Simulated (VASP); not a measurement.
Here is a VASP 6.6.1 calculation.

Contents of POSCAR:

```
InAs
1.0
    4.2824632602      0.0000000000      0.0000000000
   -2.1412316301      3.7087219741      0.0000000000
    0.0000000000      0.0000000000      7.0412084043
In As
2 2
Direct
    0.3333333333      0.6666666667      0.0005881400
    0.6666666667      0.3333333333      0.5005881400
    0.3333333333      0.6666666667      0.3749118600
    0.6666666667      0.3333333333      0.8749118600
```

The input INCAR.step1:

```
ALGO = Normal ; EDIFF = 1E-4
ENCUT = 520 ; GGA = PE
ISMEAR = -1 ; LASPH = True
LCHARG = False ; LREAL = False
LWAVE = True ; NBANDS = 26
NELM = 80 ; PREC = Accurate
SIGMA = 0.05
```

INCAR.step2

```
ALGO = Normal ; EDIFF = 1E-7
ENCUT = 520 ; ISIF = 2
ISMEAR = -1 ; ISTART = 1
IVDW = 12 ; LASPH = True
LCHARG = False ; LMIXTAU = True
LREAL = False ; LWAVE = False
METAGGA = R2SCAN ; NBANDS = 26
NELM = 80 ; PREC = Accurate
SIGMA = 0.05 ; VDW_A1 = 0.49484001
VDW_A2 = 5.73083694 ; VDW_S6 = 1.0
VDW_S8 = 0.78981345
```

File KPOINTS:

```
k-points
0
Gamma
  7 7 4
```

Potentials or basis: VASP PAW PBE potentials, release 64 (In_d, As).

Run with:

```bash
$ cat potpaw_PBE.64/In_d/POTCAR potpaw_PBE.64/As/POTCAR > POTCAR
$ cp INCAR.step1 INCAR
$ mpirun -np 1 vasp_std > vasp.out
$ cp INCAR.step2 INCAR
$ mpirun -np 1 vasp_std > vasp.out
```

Question: Estimate the dispersion energy per atom.

Answer: -0.152 eV.

Question: Predict the pressure.

Answer: 0.3 GPa.

Question: What does it give for the largest force?

Answer: 0.007 eV/Å.

Question: Predict the band gap on the k mesh.

Answer: 0.24 eV, direct.

Forces in eV/Å, atoms in the order of the input:
```
In   0.000  0.000  0.007
In   0.000  0.000  0.007
As   0.000  0.000 -0.007
As   0.000  0.000 -0.007
```

Caveat: the PAW data sets were made with another functional, which shifts forces and pressure a little; spin-orbit coupling is left out, which moves the levels of the heavy elements. r2SCAN opens gaps a little over a GGA but as a rule still falls short of measured ones.

Time and hardware: the r2SCAN+D3(BJ) single point behind this (4 atoms in its input) needed 3.7 min of wall time on one MPI rank of Intel Xeon Platinum 8488C (Sapphire Rapids). The host was shared, so the time is rough.
